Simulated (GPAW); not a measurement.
# SnSe2 (P-3m1) in GPAW: further runs, part 3 of 3

GPAW 26.7.0. Earlier steps stand in the parts before.

### Step 5. Wannier90, TPSS

File run.py:

```python
import json
import numpy as np
import subprocess
from ase.dft.bandgap import bandgap
from ase.io import write
from ase.spacegroup import crystal
from ase.units import GPa
from gpaw import GPAW, PW
from gpaw.wannier.wannier90 import Wannier90

# Sn 1a
# Se 2d
atoms = crystal(['Sn', 'Se'],
                basis=[[0.0, 0.0, 0.0],
                       [0.6666666667, 0.3333333333, 0.751]],
                spacegroup=164, setting=1,  # P-3m1
                cellpar=[3.811, 3.811, 6.136, 90.0, 90.0, 120.0],
                primitive_cell=True)

calc = GPAW(mode=PW(600),
            xc='MGGA_X_TPSS+MGGA_C_TPSS',
            kpts={'size': (8, 8, 5), 'gamma': True},
            occupations={'name': 'fermi-dirac', 'width': 0.05},
            nbands=24,
            convergence={'density': 1e-05, 'energy': 1e-05},
            maxiter=150,
            txt='gpaw.txt')
atoms.calc = calc
energy = atoms.get_potential_energy()
forces = atoms.get_forces()
stress = atoms.get_stress()
calc.write('gs.gpw')
write('result.traj', atoms)
print(f'Energy: {energy:.6f} eV')
print('Forces (eV/A):')
print(forces.round(4))
print('Stress (GPa):', (stress / GPa).round(3))
print('Fermi level:', round(calc.get_fermi_level(), 4), 'eV')
print(f'Gap: {bandgap(calc)[0]:.4f} eV, direct: {bandgap(calc, direct=True)[0]:.4f} eV')

nwann = sum(2 * l + 1 for setup in calc.setups for n, l in zip(setup.n_j, setup.l_j) if n > 0)
nbands = nwann + 6
full = calc.fixed_density(kpts={'size': (6, 6, 5), 'gamma': True}, symmetry='off', nbands=nbands + 6,
                          convergence={'bands': nbands, 'eigenstates': 1e-7}, txt='full.txt')
w90 = Wannier90(full, seed='w90', bands=range(nbands), spin=0)
w90.write_input(num_iter=0, dis_num_iter=500, dis_froz_max=0.5, search_shells=40)
subprocess.run(['wannier90.x', '-pp', 'w90'], check=True)
w90.write_projections()
w90.write_eigenvalues()
w90.write_overlaps()
subprocess.run(['wannier90.x', 'w90'], check=True)

words = open('w90_hr.dat').read().split('\n', 1)[1].split()
nr = int(words[1])
degeneracy = np.array(words[2:2 + nr], float)
hr = np.array(words[2 + nr:], float).reshape((nr, nwann, nwann, 7))
R, H = hr[:, 0, 0, :3], (hr[..., 5] + 1j * hr[..., 6]) / degeneracy[:, None, None]
path = atoms.cell.bandpath('GMKGALHA,LM,KH', npoints=40, eps=1e-4)
interp = np.array([np.linalg.eigvalsh(np.einsum('r,rji->ij', np.exp(2j * np.pi * R @ k), H)) for k in path.kpts])
exact = calc.fixed_density(kpts=path, symmetry='off', nbands=nwann + 6, convergence={'bands': nwann, 'eigenstates': 1e-7},
                           txt='bands.txt').band_structure().energies[0, :, :nwann]
window = exact < calc.get_fermi_level() + 0.5
miss = abs(interp - exact)[window]
print(f'{nwann} functions; bands in the frozen window, Wannier less DFT: mean {miss.mean():.4f} eV, largest {miss.max():.4f} eV')
json.dump({'interp': interp.tolist(), 'exact': exact.tolist(), 'kpts': path.kpts.tolist(), 'miss': [miss.mean(), miss.max()],
           'onsite': H[abs(R).sum(1).argmin()].diagonal().real.tolist()}, open('wannier.json', 'w'))
```

Potentials or basis: GPAW PAW data sets (gpaw-data 1.2.1), pw.

The run is started by

```
$ OMP_NUM_THREADS=1 python run.py
```

gpaw.txt:

```text
__  _  _
 | _ |_)|_||  |
 |__||  | ||/\| - 26.7.0

Input parameters:
  mode=PW(ecut=600.0),
  convergence={'density': 1e-05, 'energy': 1e-05},
  kpts=MonkhorstPack(size=(8, 8, 5), gamma=True),
  maxiter=150,
  nbands=24,
  occupations=Occupations(name='fermi-dirac', width=0.05),
  xc=XC(name='MGGA_X_TPSS+MGGA_C_TPSS')

Diagonalizing LCAO Hamiltonian
Converting LCAO to pw mode

             Se

         Se

       Sn

Atoms  # Å, Bohr magnetons
|   | symbol |         x |        y |        z |    initial magnetic moments |
|---|--------|-----------|----------|----------|-----------------------------|
| 0 |     Sn |  0.000000 | 0.000000 | 0.000000 | ( 0.0000,  0.0000,  0.0000) |
| 1 |     Se |  1.905500 | 1.100141 | 4.608136 | ( 0.0000,  0.0000,  0.0000) |
| 2 |     Se | -0.000000 | 2.200282 | 1.527864 | ( 0.0000,  0.0000,  0.0000) |

Unit cell  # Å
| periodic |         x |        y |        z |  lengths |     angles |
|----------|-----------|----------|----------|----------|------------|
|      yes |  3.811000 | 0.000000 | 0.000000 | 3.811000 |  90.000000 |
|      yes | -1.905500 | 3.300423 | 0.000000 | 3.811000 |  90.000000 |
|      yes |  0.000000 | 0.000000 | 6.136000 | 6.136000 | 120.000000 |

Number of symmetries: 12
Symmetry operations  # r_c * U_cc + t_c -> r_c
|    | kind |            matrix            |
|----|------|------------------------------|
|  0 |  σ   |  1, 1, 0,  0,-1, 0,  0, 0, 1 |
|  1 |  S6  |  1, 1, 0, -1, 0, 0,  0, 0,-1 |
|  2 |  E   |  1, 0, 0,  0, 1, 0,  0, 0, 1 |
|  3 |  C2  |  1, 0, 0, -1,-1, 0,  0, 0,-1 |
[... 143 lines left out ...]
|iter:   6| |  -32.709814 | -3.50 | -1.73 |
|iter:   7| |  -32.714390 | -3.85 | -2.06 |
|iter:   8| |  -32.713125 | -4.70 | -2.46 |
|iter:   9| |  -32.712793 | -5.50 | -2.64 |
|iter:  10| |  -32.712612 | -5.84 | -2.74 |
|iter:  11| |  -32.712551c| -6.49 | -2.86 |
|iter:  12| |  -32.712412c| -5.55 | -2.93 |
|iter:  13| |  -32.712421c| -6.25 | -3.28 |
|iter:  14| |  -32.712423c| -7.12 | -3.96 |
|iter:  15| |  -32.712423c| -8.41c| -4.60 |
|iter:  16| |  -32.712423c| -7.83c| -5.03c|

Converged in 16 steps
Energy contributions relative to reference atoms: (reference = -300217.757568)

Energy contributions:
  Kinetic:          26.423459
  Coulomb:         -23.731362
  Zero:              0.119302
  External:          0.000000
  Xc:              -35.523818
  Entropy:          -0.000010
  Spinorbit:         0.000000
  ----------------------------
  Free energy:     -32.712428
  Extrapolated:    -32.712423

dipole moment: (-6.351936, -11.001876, -20.454201)  # |e|*Ang

Fermi level: 5.501
Eigenvalues  # (at kpt = [0.000, 0.000, 0.000])
| band index |      eig [eV] | occ [0-2] |
|------------|---------------|-----------|
|          0 |       -16.345 |     2.000 |
|        ... |               |           |
|          5 |        -9.113 |     2.000 |
|          6 |        -7.332 |     2.000 |
|          7 |        -1.001 |     2.000 |
|          8 |         4.344 |     2.000 |
|          9 |         4.344 |     2.000 |
|         10 |         4.635 |     2.000 |
[... 8 lines left out ...]
|         19 |        14.148 |     0.000 |
|         20 |        14.885 |     0.000 |
|        ... |               |           |
|         23 |        16.089 |     0.000 |

Gap: 0.879 eV
Transition (v -> c):
  (s=0, k=0, n=12, [0.00, 0.00, 0.00]) -> (s=0, k=39, n=13, [0.50, 0.50, 0.40])
Direct/indirect transitions are different
Direct gap: 1.229 eV
Transition at: (s=0, k=0, n=12, [0.00, 0.00, 0.00])

Forces  # eV/Ang
|        x |        y |        z |
|----------|----------|----------|
|  0.00000 |  0.00000 |  0.00000 |  # Sn   0
|  0.00000 |  0.00000 | -0.68177 |  # Se   1
| -0.00000 | -0.00000 |  0.68177 |  # Se   2

Stress tensor  # eV/Ang^3
|         x |         y |         z |
|-----------|-----------|-----------|
| -0.022490 |  0.000000 |  0.000000 |
|  0.000000 | -0.022490 |  0.000000 |
|  0.000000 |  0.000000 | -0.034101 |

# Writing to gs.gpw (mode='')
```

stdout:

```text
Energy: -32.712423 eV
Forces (eV/A):
[[ 0.      0.      0.    ]
 [ 0.      0.     -0.6818]
 [-0.     -0.      0.6818]]
Stress (GPa): [-3.603 -3.603 -5.464  0.     0.     0.   ]
Fermi level: 5.5011 eV
Gap: 0.8787 eV, direct: 1.2286 eV
17 functions; bands in the frozen window, Wannier less DFT: mean 0.0043 eV, largest 0.0497 eV
```

Wall time 16 min (1 thread of Arm Neoverse V1, shared host); peak memory 1.9 GiB.

Results:

| Property | Result |
| --- | --- |
| Free energy | -32.7124 eV |
| Pressure | 4.2 GPa |
| Largest force | 0.682 eV/Å |
| Band gap on the k mesh | 0.88 eV, indirect (least direct gap 1.23 eV) |
| Band gap along the path | 0.81 eV, indirect (least direct gap 1.23 eV) |
| Total Wannier spread | 24.38 Å² over 17 functions |

Forces in eV/Å, atoms in the order of the input:
```
Sn   0.000  0.000  0.000
Se   0.000  0.000 -0.682
Se   0.000  0.000  0.682
```

Levels at the corners of the path, in eV from the valence-band top:
| point | band 9 | band 10 | band 11 | band 12 | band 13 | band 14 | band 15 | band 16 | band 17 |
| --- | --- | --- | --- | --- | --- | --- | --- | --- | --- |
| Γ | -0.73 | -0.73 | -0.44 | -0.44 | -0.03 | 1.20 | 2.99 | 4.74 | 4.74 |
| M | -4.57 | -2.96 | -2.74 | -1.23 | -0.36 | 1.17 | 3.88 | 5.50 | 5.62 |
| K | -3.79 | -3.79 | -3.41 | -1.58 | -1.58 | 1.50 | 6.76 | 6.76 | 7.38 |
| Γ | -0.73 | -0.73 | -0.44 | -0.44 | -0.03 | 1.20 | 2.99 | 4.74 | 4.74 |
| A | -2.09 | -0.83 | -0.83 | -0.29 | -0.29 | 2.52 | 2.99 | 4.47 | 4.47 |
| L | -5.02 | -2.57 | -2.03 | -0.88 | -0.75 | 0.91 | 4.32 | 4.97 | 5.85 |
| H | -4.30 | -4.30 | -3.79 | -0.42 | -0.42 | 2.62 | 4.85 | 4.85 | 6.42 |
| A | -2.09 | -0.83 | -0.83 | -0.29 | -0.29 | 2.52 | 2.99 | 4.47 | 4.47 |
| L | -5.02 | -2.57 | -2.03 | -0.88 | -0.75 | 0.91 | 4.32 | 4.97 | 5.85 |
| M | -4.57 | -2.96 | -2.74 | -1.23 | -0.36 | 1.17 | 3.88 | 5.50 | 5.62 |
| K | -3.79 | -3.79 | -3.41 | -1.58 | -1.58 | 1.50 | 6.76 | 6.76 | 7.38 |
| H | -4.30 | -4.30 | -3.79 | -0.42 | -0.42 | 2.62 | 4.85 | 4.85 | 6.42 |

Wannier centres (Å) and spreads (Å²):
| function | x | y | z | spread |
| --- | --- | --- | --- | --- |
| 1 | 0.000 | 0.000 | 0.000 | 1.847 |
| 2 | 0.000 | 0.000 | 0.000 | 2.865 |
| 3 | 0.000 | 0.000 | 0.000 | 2.809 |
| 4 | 0.000 | 0.000 | 0.000 | 2.865 |
| 5 | 0.000 | 0.000 | 0.000 | 0.200 |
| 6 | 0.000 | 0.000 | 0.000 | 0.204 |
| 7 | 0.000 | 0.000 | 0.000 | 0.192 |
| 8 | 0.000 | 0.000 | 0.000 | 0.204 |
| 9 | 0.000 | 0.000 | 0.000 | 0.200 |
| 10 | 1.905 | 1.100 | 4.647 | 1.143 |
| 11 | 1.905 | 1.037 | 4.575 | 1.752 |
| 12 | 1.905 | 1.100 | 4.549 | 1.851 |
| 13 | 1.905 | 1.162 | 4.575 | 1.752 |
| 14 | 0.000 | 2.200 | 1.489 | 1.143 |
| 15 | 0.000 | 2.263 | 1.561 | 1.752 |
| 16 | 0.000 | 2.200 | 1.587 | 1.851 |
| 17 | 0.000 | 2.138 | 1.561 | 1.752 |

Caveat: the PAW data sets were made with another functional, which shifts forces and pressure a little; spin-orbit coupling is left out, which moves the levels of the heavy elements; this functional lacks dispersion, which binds the layers, so the pressure and a relaxed spacing across them are unreliable.

### Step 6. RPA correlation energy, PBE

File run.py:

```python
import numpy as np
from ase.io import read
from ase.units import Bohr, Ha
from gpaw import GPAW, PW
from gpaw.hybrids.energy import non_self_consistent_energy
from gpaw.xc.rpa import RPACorrelation

atoms = read('POSCAR')

for x in [1.0]:
    ecuts = np.array([128.0, 160.0, 200])
    a = atoms.copy()
    a.set_cell(atoms.cell * x**(1 / 3), scale_atoms=True)
    calc = GPAW(mode=PW(400),
                xc='PBE',
                kpts={'size': (3, 3, 2), 'gamma': True},
                occupations={'name': 'fermi-dirac', 'width': 0.001},
                nbands=24,
                convergence={'density': 1e-06},
                maxiter=150,
                txt=f'gs-{x:.2f}.txt')
    a.calc = calc
    dft = a.get_potential_energy(force_consistent=True)
    calc.write(f'gs-{x:.2f}.gpw')
    exx = non_self_consistent_energy(calc, 'EXX').sum()
    calc.diagonalize_full_hamiltonian(nbands=int(a.get_volume() / Bohr**3 * (ecuts[-1] / Ha)**1.5 * 2**0.5 / 3 / np.pi**2) + 30)
    calc.write(f'full-{x:.2f}.gpw', mode='all')
    ec = RPACorrelation(f'full-{x:.2f}.gpw', ecut=ecuts, nfrequencies=12, skip_gamma=False, txt=f'rpa-{x:.2f}.txt').calculate()
    slope, ec_inf = np.polyfit(ecuts**-1.5, ec, 1)
    print(f'V = {a.get_volume():.4f} A^3: DFT {dft:.5f}, EXX {exx:.5f}, correlation', *ec.round(5), f'extrapolated {ec_inf:.5f}, total {exx + ec_inf:.5f} eV', flush=True)
```

File POSCAR:

```
SnSe2
1.0
    3.8110000000      0.0000000000      0.0000000000
   -1.9055000000      3.3004228138      0.0000000000
    0.0000000000      0.0000000000      6.1360000000
Sn Se
1 2
Direct
    0.0000000000      0.0000000000      0.0000000000
    0.6666666667      0.3333333333      0.7510000000
    0.3333333333      0.6666666667      0.2490000000
```

Potentials or basis: GPAW PAW data sets (gpaw-data 1.2.1), pw.

The run is started by

```
$ OMP_NUM_THREADS=1 python run.py
```

Log:

```text
Using integrator: PointIntegrator
FrequencyDescriptor(from 0.000+0.003j to 0.000+800.000j eV, 12 points)
Nonperiodic BCs:  [False False False]
Using integrator: PointIntegrator
FrequencyDescriptor(from 0.000+0.003j to 0.000+800.000j eV, 12 points)
Nonperiodic BCs:  [False False False]
Integrating chi0 body.

Symmetries of q_c:
    Direct symmetries (Uq -> q): 12
    Indirect symmetries (TUq -> q): 0
In total 12 allowed symmetries.
[... 9 lines left out ...]
6 groups of equivalent kpoints. 66.66666666666667% reduction.

Integral kind: hermitian response function
Integrating chi0 head and wings.

Symmetries of q_c:
    Direct symmetries (Uq -> q): 12
    Indirect symmetries (TUq -> q): 0
In total 12 allowed symmetries.
[... 5 lines left out ...]
  ( 0 -1  0)  ( 0 -1  0)  (-1  0  0)  (-1  0  0)  (-1 -1  0)  (-1 -1  0)
  ( 1  1  0)  (-1  0  0)  ( 1  1  0)  ( 0 -1  0)  ( 1  0  0)  ( 0  1  0)
  ( 0  0 -1)  ( 0  0  1)  ( 0  0  1)  ( 0  0 -1)  ( 0  0  1)  ( 0  0 -1)

6 groups of equivalent kpoints. 66.66666666666667% reduction.

Integral kind: hermitian response function wings
Integrating chi0 body.

Symmetries of q_c:
    Direct symmetries (Uq -> q): 12
    Indirect symmetries (TUq -> q): 0
In total 12 allowed symmetries.
[... 9 lines left out ...]
6 groups of equivalent kpoints. 66.66666666666667% reduction.

Integral kind: hermitian response function
Integrating chi0 head and wings.

Symmetries of q_c:
    Direct symmetries (Uq -> q): 12
    Indirect symmetries (TUq -> q): 0
In total 12 allowed symmetries.
[... 5 lines left out ...]
  ( 0 -1  0)  ( 0 -1  0)  (-1  0  0)  (-1  0  0)  (-1 -1  0)  (-1 -1  0)
  ( 1  1  0)  (-1  0  0)  ( 1  1  0)  ( 0 -1  0)  ( 1  0  0)  ( 0  1  0)
  ( 0  0 -1)  ( 0  0  1)  ( 0  0  1)  ( 0  0 -1)  ( 0  0  1)  ( 0  0 -1)

6 groups of equivalent kpoints. 66.66666666666667% reduction.

Integral kind: hermitian response function wings
Integrating chi0 body.

Symmetries of q_c:
    Direct symmetries (Uq -> q): 12
    Indirect symmetries (TUq -> q): 0
In total 12 allowed symmetries.
[... 9 lines left out ...]
6 groups of equivalent kpoints. 66.66666666666667% reduction.

Integral kind: hermitian response function
Integrating chi0 head and wings.

Symmetries of q_c:
    Direct symmetries (Uq -> q): 12
    Indirect symmetries (TUq -> q): 0
In total 12 allowed symmetries.
[... 5 lines left out ...]
  ( 0 -1  0)  ( 0 -1  0)  (-1  0  0)  (-1  0  0)  (-1 -1  0)  (-1 -1  0)
  ( 1  1  0)  (-1  0  0)  ( 1  1  0)  ( 0 -1  0)  ( 1  0  0)  ( 0  1  0)
  ( 0  0 -1)  ( 0  0  1)  ( 0  0  1)  ( 0  0 -1)  ( 0  0  1)  ( 0  0 -1)

6 groups of equivalent kpoints. 66.66666666666667% reduction.

Integral kind: hermitian response function wings
Integrating chi0 body.

Symmetries of q_c:
    Direct symmetries (Uq -> q): 12
    Indirect symmetries (TUq -> q): 0
In total 12 allowed symmetries.
[... 213 lines left out ...]
8 groups of equivalent kpoints. 55.55555555555556% reduction.

Integral kind: hermitian response function
```

stdout:

```text
IBZ(<points: 6, symmetries: 12>)
Occupied bands: 13
DFT energy: -11.430390460031052 eV
minus DFT-XC energy: 15.452498561873405 eV
Core-core contribution:          -8647.504
Valence-core contribution:        -219.598
Valence-valence contribution:     -269.130
V = 77.1781 A^3: DFT -11.43039, EXX 127.98672, correlation -24.0807 -25.14777 -25.85935 extrapolated -27.74061, total 100.24610 eV
```

Run time: 4.6 min. Hardware: 1 thread of Arm Neoverse V2, shared host; peak memory 0.49 GiB.

These settings aren't checked as converged: the numbers below hold their error.

Results:

- Free energy: -11.4304 eV
- Band gap on the k mesh, mean-field level: 1.09 eV, direct
- RPA total energy per cell: 100.246 eV

Caveat: the k mesh is coarse (spacing up to 0.63 Å⁻¹), so the values aren't converged; the long-wavelength limit can be off by a per cent or two; spin-orbit coupling is left out, which moves the levels of the heavy elements; an odd mesh through Γ misses points on the zone boundary, where band edges often lie; this functional lacks dispersion, which binds the layers, so the pressure and a relaxed spacing across them are unreliable.
